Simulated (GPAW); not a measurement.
CaHI:

```
I Ca H
1.0
     4.07100    0.00000    0.00000
     0.00000    4.07100    0.00000
     0.00000    0.00000    8.94100
I Ca H
2 2 2
Direct
  0.50000 0.00000 0.32500
  0.00000 0.50000 0.67500
  0.50000 0.00000 0.84000
  0.00000 0.50000 0.16000
  0.50000 0.50000 0.00000
  0.00000 0.00000 0.00000
```

Base run:

| Property | Result |
| --- | --- |
| Program | GPAW 26.7.0 |
| Functional | PBE |
| Potentials or basis | GPAW PAW data sets (gpaw-data 1.2.1) |
| Cutoff | 600 eV |
| Basis | pw |
| k mesh | 7 × 7 × 3 |
| Occupations | fermi-dirac, width 0.05 eV |
| Spin | no spin polarisation |

Its results: band gap on the k mesh 3.36 eV, indirect (least direct gap 3.39 eV); pressure -1.0 GPa; largest force 0.917 eV/Å.

The run is repeated on the same cell with these changes: functional from PBE to r2SCAN; k mesh from 7 × 7 × 3 to 5 × 5 × 3. What comes out?

Band gap on the k mesh 3.86 eV, direct; pressure -1.3 GPa; largest force 0.921 eV/Å.

Several settings changed at once, so the effect can't be laid on one alone.

Caveats: spin-orbit coupling is left out, which moves the levels of the heavy elements; an odd mesh through Γ misses points on the zone boundary, where band edges often lie (some runs); the PAW data sets were made with another functional, which shifts forces and pressure a little (some runs).

Wall-clock times with 6 atoms in the input: PBE single point, 66 s on one thread of Arm Neoverse V1; r2SCAN band structure, 11 min on one thread of Arm Neoverse V2. This isn't a like-for-like benchmark. The hosts were shared, so the times are rough.
